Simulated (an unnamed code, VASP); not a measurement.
# One calculation of MgTe, two programs

File POSCAR:

```
MgTe
1.0
    4.5200000000      0.0000000000      0.0000000000
   -2.2600000000      3.9144348251      0.0000000000
    0.0000000000      0.0000000000      7.3300000000
Te Mg
2 2
Direct
    0.6666666667      0.3333333333      0.8850000000
    0.3333333333      0.6666666667      0.3850000000
    0.6666666667      0.3333333333      0.5000000000
    0.3333333333      0.6666666667      0.0000000000
```

Contents of INCAR.step1:

```
PREC     = Accurate       # precision mode
ENCUT    = 520            # plane-wave cutoff, eV
EDIFF    = 1E-5           # SCF threshold, eV
ISMEAR   = -1             # smearing method
SIGMA    = 0.05           # smearing width, eV
LREAL    = F              # projectors in reciprocal space
LASPH    = T              # aspherical terms in the spheres
NELM     = 60             # most SCF steps
ALGO     = Normal         # electronic algorithm
ISIF     = 2              # what is computed and relaxed
LWAVE    = T              # write WAVECAR
LCHARG   = F              # write CHGCAR
GGA      = PE             # functional
```

File INCAR.step2:

```
PREC     = Accurate       # precision mode
ENCUT    = 520            # plane-wave cutoff, eV
EDIFF    = 1E-6           # SCF threshold, eV
ISMEAR   = -1             # smearing method
SIGMA    = 0.05           # smearing width, eV
LREAL    = F              # projectors in reciprocal space
LASPH    = T              # aspherical terms in the spheres
NELM     = 60             # most SCF steps
ALGO     = Normal         # electronic algorithm
ISIF     = 2              # what is computed and relaxed
LWAVE    = F              # write WAVECAR
LCHARG   = F              # write CHGCAR
GGA      = PE             # functional
LHFCALC  = T              # exact exchange
AEXX     = 0.25           # exact-exchange fraction
PRECFOCK = Fast         
ISTART   = 1            
HFRCUT   = -1
```

File KPOINTS:

```
Automatic mesh
0
Gamma
  4 4 2
```

Contents of KPOINTS_OPT:

```
path GMKGALHA,LM,KH
8
line-mode
reciprocal
 0.0000000000  0.0000000000  0.0000000000  G
 0.5000000000  0.0000000000  0.0000000000  M

 0.5000000000  0.0000000000  0.0000000000  M
 0.3333333333  0.3333333333  0.0000000000  K

 0.3333333333  0.3333333333  0.0000000000  K
 0.0000000000  0.0000000000  0.0000000000  G

 0.0000000000  0.0000000000  0.0000000000  G
 0.0000000000  0.0000000000  0.5000000000  A

 0.0000000000  0.0000000000  0.5000000000  A
 0.5000000000  0.0000000000  0.5000000000  L

 0.5000000000  0.0000000000  0.5000000000  L
 0.3333333333  0.3333333333  0.5000000000  H

 0.3333333333  0.3333333333  0.5000000000  H
 0.0000000000  0.0000000000  0.5000000000  A

 0.5000000000  0.0000000000  0.5000000000  L
 0.5000000000  0.0000000000  0.0000000000  M

 0.3333333333  0.3333333333  0.0000000000  K
 0.3333333333  0.3333333333  0.5000000000  H
```

The input input.yaml:

```yaml
crystal:
  lattice:
    - [4.52, 0.0, 0.0]
    - [-2.26, 3.9144348251, 0.0]
    - [0.0, 0.0, 7.33]
  atoms:
    - { symbol: Te, position: [0.6666666667, 0.3333333333, 0.885] }
    - { symbol: Te, position: [0.3333333333, 0.6666666667, 0.385] }
    - { symbol: Mg, position: [0.6666666667, 0.3333333333, 0.5] }
    - { symbol: Mg, position: [0.3333333333, 0.6666666667, 0.0] }
hamiltonian:
  xc: pbe0
  pseudopotentials: { kind: paw }
kpoints:
  mp_grid: { grid: [4, 4, 2] }
  band_path:
    path:
      - [[0.0, 0.0, 0.0], [0.5, 0.0, 0.0], [0.3333333333, 0.3333333333, 0.0], [0.0, 0.0, 0.0], [0.0, 0.0, 0.5], [0.5, 0.0, 0.5], [0.3333333333, 0.3333333333, 0.5], [0.0, 0.0, 0.5]]
      - [[0.5, 0.0, 0.5], [0.5, 0.0, 0.0]]
      - [[0.3333333333, 0.3333333333, 0.0], [0.3333333333, 0.3333333333, 0.5]]
    npoints: 4
scf:
  occupations: { method: fermi_dirac, width: 0.05 }
  n_extra_bands: 10
output:
  forces: true
  stress: true
  eigenvalues: true
  fatbands: false
  write_density: true
  write_potential: true
  elf: true
  volumetric_format: npy
```

Alike in both runs: task band structure; functional PBE0; k mesh 4 × 4 × 2; occupations fermi-dirac, width 0.05 eV; no spin polarisation.

```csv
,VASP,unnamed code
version,VASP 6.6.1,unnamed code
potentials or method,"VASP PAW PBE potentials, release 64 (Te, Mg)",unnamed-code PAW
plane-wave cutoff (eV),520,420
valence electrons in the cell,16,52
```

```csv
,VASP,unnamed code,unnamed code less VASP
gap on the k mesh at the Fermi level (eV),4.00,4.09,+0.084
least direct gap on the mesh (eV),4.00,4.09,+0.084
gap along the band path (eV),4.00,4.09,+0.084
pressure (GPa),1.4,1.7,+0.26
largest component of the traceless stress (GPa),1.08,1.00,-0.075
rms of the force components (eV/Å),0.135,0.136,+0.0008
```

Atom by atom the forces differ by 0.001 eV/Å (rms over components). The two sets of potentials don't hold the same shells in valence.

Caveats: the k mesh is coarse (spacing up to 0.43 Å⁻¹), so the values aren't converged, least of all with exact exchange; spin-orbit coupling is left out, which moves the levels of the heavy elements; the PAW data sets were made with another functional, which shifts forces and pressure a little (VASP); the PAW data sets come from PBE, with cores solved anew for the run's functional, which leaves a small shift of forces and pressure (unnamed code); the thresholds are loose for stress (unnamed code).

Cost of the runs:

|  | VASP | unnamed code |
| --- | --- | --- |
| wall time | not given | 34 s |
| run on | 1 core | 2 threads |
| processor | AMD EPYC 9R45 (Zen 5) | AMD EPYC 7R13 (Zen 3) |
| GPUs | none | 1 NVIDIA H100 GPU |
| launch command | `mpirun -np 1 vasp_std > vasp.out` | not recorded |

Each time is that of a single run on a shared host, so it is rough. A run may also have computed things that aren't shown. The unnamed code was a development build.
